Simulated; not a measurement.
## MnO: the effect of functional

The system is MnO.

```
Mn O
1.0
     0.00000    2.17851    2.17851
     2.17851    0.00000    2.17851
     2.17851    2.17851    0.00000
Mn O
1 1
Direct
  0.00000 0.00000 0.00000
  0.50000 0.50000 0.50000
```

The cell is a database's computed one.

The cell isn't the ideal one: volume scaled by 0.94.

Alike in all runs:

| Quantity | Value |
| --- | --- |
| Program | unnamed code |
| Task | single point |
| Potentials or basis | all-electron LAPW, scalar-relativistic |
| Basis error allowed | 0.001 eV/atom |
| k mesh | 10 × 10 × 10 |
| Occupations | fermi-dirac, width 0.05 eV |
| Spin | collinear spin, ferromagnetic start |
| Starting moments | [4.0, 0.0] μB |

Q: One run gave: pressure -12.4 GPa; moment 4.36 μB. Which functional did it use?
A. LDA
B. r2SCAN
C. PBEsol

A: A.

| functional | cutoff | pressure (GPa) | moment (μB) |
| --- | --- | --- | --- |
| LDA | 338 eV (chosen from the basis error) | -12.4 | 4.36 |
| PBEsol | 339 eV (chosen from the basis error) | -2.1 | 4.53 |
| r2SCAN | 339 eV (chosen from the basis error) | 11.1 | 4.97 |

Caveats: a cell with one magnetic atom can't hold antiferromagnetic order, which such compounds often take.

Runs at the PBE level aren't shown here.

Wall-clock times with 2 atoms in the input: PBEsol single point, 8.2 s; LDA single point, 10 s; r2SCAN single point, 16 s. They ran on 2 threads of Intel Xeon at 2.6 GHz (Ice Lake). The times give a sense of scale, and aren't a controlled comparison. The hosts were shared with other jobs. The program was a development build.
